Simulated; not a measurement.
**Mg3As2: do energies and stresses tell the same story?**

Level of theory: DFT r2SCAN, scalar-relativistic, plane waves, PAW.

Cutoff 500 eV; k points 9×9×4 on the computed 5-atom cell (Γ-centred); Gaussian smearing, width 0.02 eV; no spin polarisation.

Relaxed cell: P-3m1, a = 4.260 Å, b = 4.260 Å, c = 6.737 Å, α = 90.00°, β = 90.00°, γ = 120.00°, 5 atoms in the primitive cell. Whether it is the stable form of this composition wasn't checked.

Energies at zero smearing and pressures from the stress tensor, at volumes with shape and atoms relaxed:
```tsv
V (Å³/atom)	E − E(first) (meV/atom)	P (GPa)
19.909	0.00	4.07
20.544	-11.68	1.88
21.179	-15.29	-0.01
21.815	-11.98	-1.63
22.450	-2.71	-3.01
```

Check P = −dE/dV between neighbouring volumes, and get the bulk modulus from the pressures alone.

With 1 eV/Å³ = 160.2 GPa:
| middle V (Å³/atom) | −ΔE/ΔV (GPa) | mean P (GPa) |
| --- | --- | --- |
| 20.226 | 2.945 | 2.974 |
| 20.862 | 0.911 | 0.935 |
| 21.497 | -0.836 | -0.817 |
| 22.132 | -2.336 | -2.320 |

The two differ by 0.03 GPa at most. The mean of two end pressures misses the average over a step by about ΔV² P″/12, up to 0.03 GPa here; with that taken off 0.00 GPa remains. Around V = 21.179 Å³/atom, the two neighbours give B = −V ΔP/ΔV = 21.179 × 3.50 / 1.271 = 58.4 GPa, against B0 = 58.1 GPa from the Birch–Murnaghan fit of the energies.

Cost: 6 runs of about 5.8 core-minutes in all, on Intel Xeon Platinum 8488C (Sapphire Rapids) (shared hosts).